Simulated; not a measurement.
## InP: from supercell energies to defect levels (Mg on the In site)

The calculation used DFT PBE, scalar-relativistic, plane waves, PAW. Settings: 420 eV cutoff, 2×2×2 k-mesh, shifted by half a step, Gaussian smearing of 0.02 eV, collinear spin in charge 0 alone.

Host crystal, relaxed:

```
In P
1.0
     0.00000    2.97989    2.97989
     2.97989    0.00000    2.97989
     2.97989    2.97989    0.00000
In P
1 1
Direct
  0.00000 0.00000 0.00000
  0.75000 0.75000 0.75000
```

The Mg on the In site was set at (0.000, 0.000, 0.000) of the host cell, in a supercell of 32 sites (847 Å³), relaxed at fixed cell in each charge q, from a start with the atoms near it displaced at random. The host's Kohn–Sham gap is 0.44 eV and its static dielectric constant 15.1 (mean). For each charge: the supercell's free energy over the neutral one with q electrons exchanged at the valence band top, F(q) − F(0) + qE_v; the image-charge term; and the term that aligns the potential far from the defect with the host's.

| q | F(q) − F(0) + qE_v (eV) | image charge (eV) | alignment (eV) |
| --- | --- | --- | --- |
| 0 | 0.000 | 0.000 | 0.000 |
| -1 | -0.592 | 0.146 | 0.192 |

Problem. Add the terms and find the levels between neighbouring charges, ε(q/q′) = [A(q′) − A(q)]/(q − q′), with and without the two corrections.

Solution. A(q): 0.000 eV for 0, -0.254 eV for -1.
```json
{"level": "(0/-1)", "corrected (eV over E_v)": "-0.25", "uncorrected (eV)": "-0.59"}
```

As a check, a point charge in a simple cubic cell of this volume has q²αe²/(2εL) = 0.143 q² eV (e² = 14.40 eV Å, α = 2.837, L = 9.46 Å); the shape of the real cell can change it somewhat. The term grows as q², so it pushes donor levels down and acceptor levels up. The program doubts the alignment for q = -1, so levels beside it are uncertain by about that term.

Problem. Which of these charges is lowest with the Fermi level at the valence band top, at mid-gap and at the conduction band bottom?

Solution. The line A(q) + qE_F that lies lowest gives the charge: -1 at E_F = 0.00 eV, -1 at E_F = 0.22 eV, -1 at E_F = 0.44 eV. (0/-1) falls outside this Kohn–Sham gap, so the change of charge isn't reached within it; the real gap is usually wider and may hold a localised level, while a level that comes from a carrier in the host's bands only marks the band edge and moves with it. In charge 0 the cell has partly filled levels, from a carrier spread over the host's bands, a defect level that the small cell broadens into a band, or a degenerate defect level, so the levels beside it are doubtful. In charge 0 the extra carrier may sit in the host's bands, sampled away from their edge; a term of -0.25 eV would put the level beside it at that edge (it also undoes corrections that don't apply to a spread carrier) and isn't included above. Charges beyond those computed could lie lower near the band edges.

Problem. The neutral defect forms at 0.44 eV with atoms taken from and returned to the elements. What are the formation energies at those three Fermi levels, and what share of sites would hold the defect at 1200 K with E_F at mid-gap, if the host still stood at that temperature?

Solution. E_f = E_f(0) + A(q) + qE_F = 0.18, -0.04, -0.26 eV. With E_f this low the dilute formula fails: the defect would form in large numbers and pin the Fermi level, or these chemical potentials lie outside the host's range of stability. Both elements stand at their elemental potentials, a limit that the host or competing compounds often put out of reach. The small cell and the narrow Kohn–Sham gap leave errors of tenths of an eV or more.

Cost: 3 runs of about 34 core-minutes in all, on Intel Xeon Processor @ 2.10GHz (Emerald Rapids) (shared hosts).